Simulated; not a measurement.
# TiPd: uniaxial strain along c

The task here is to estimate one member of a computed series from the others.

Program: an electronic-structure code. Level of theory: DFT r2SCAN, scalar-relativistic, plane waves, PAW. These are calculated values, not measurements.

2 further runs of the same task are left out: 2 set aside as unsound or not needed.

### Starting point

It takes space group Pm-3m (No. 221, cubic). Conventional cell: a = 3.155 Å, b = 3.155 Å, c = 3.155 Å, α = 90.00°, β = 90.00°, γ = 90.00°. Ti (site symmetry m-3m) is surrounded by 8 Pd at 2.73 Å. Pd (site symmetry m-3m) has 8 Ti at 2.73 Å as nearest neighbours.

Structure file:

```xyz
2
Lattice="3.1554 0.0000 0.0000 0.0000 3.1554 0.0000 0.0000 0.0000 3.1554" Properties=species:S:1:pos:R:3 pbc="T T T"
Ti    1.5777    1.5777    1.5777
Pd    0.0000    0.0000    0.0000
```

It is the result of an earlier relaxation at this level (volume 15.71 Å³/atom; gap on the mesh: none (metal)).

Set-up of the first run:

input.yaml reads:

```yaml
crystal:
  lattice:
    - [3.15539047, 0.0, 0.0]
    - [0.0, 3.15539047, 0.0]
    - [0.0, 0.0, 3.15539047]
  atoms:
    - { symbol: Ti, position: [0.5, 0.5, 0.5] }
    - { symbol: Pd, position: [0.0, 0.0, 0.0] }
basis:
  ecutwfc: 500
kpoints:
  mp_grid: { grid: [16, 16, 16] }
hamiltonian:
  xc: r2scan
scf:
  occupations: { method: gaussian, width: 0.1 }
output:
  forces: true
  stress: true
  eigenvalues: true
```

Command:

```console
$ dft run input.yaml --threads 1 --pin off --max-ram 2560MiB --backend cpu --events-out ev --progress --plain --runs-dir out
```

Steps of the session up to this table: The unstrained reference; At -1.5 %; At +1.5 %; At -3.0 %; Strain +3.0 %; The cell strained by -4.5 %; The cell strained by +4.5 %.

One of the session's tables, all rows but one given; the rest of the session is left out.

Lengths are those of the vectors of the cell that was run; stresses in GPa:

| strain (%) | ΔE (meV/atom) | a (Å) | b (Å) | c (Å) |
| --- | --- | --- | --- | --- |
| -4.5 | -6.7 | 3.233 | 3.233 | 3.013 |
| -3.0 | ? | ? | ? | ? |
| -1.5 | -0.9 | 3.183 | 3.183 | 3.108 |
| +0.0 | 0.0 | 3.155 | 3.155 | 3.155 |
| +1.5 | -0.3 | 3.130 | 3.130 | 3.203 |
| +3.0 | -1.2 | 3.104 | 3.104 | 3.250 |
| +4.5 | -3.6 | 3.077 | 3.077 | 3.297 |

Estimate the missing values for strain (%) = -3.0.

Worked estimate for «ΔE (meV/atom)». A straight line through the neighbours (-4.5, -6.7) and (-1.5, -0.9) gives -6.7 + (-0.9 + 6.7) × (-3.0 + 4.5) / (-1.5 + 4.5) = -3.8; a parabola fitted to 3 rows on both sides gives -3.1.

As computed: ΔE (meV/atom): -3.4; a (Å): 3.208; b (Å): 3.208; c (Å): 3.061. In «ΔE (meV/atom)» the line misses by -0.4 and the parabola by +0.3.

ΔE is over the unstrained cell. Stress in GPa, positive in compression, on the Cartesian axes of the input. 

Wall time of the runs with 2 atoms in the input: r2SCAN single point, 11 s on one thread of Arm Neoverse V1; r2SCAN cell relaxation (7 runs), 37 s to 3.2 min each on one thread of Arm Neoverse V2. The times give a sense of scale, and aren't a controlled comparison. The hosts were shared, and the program was a development build.
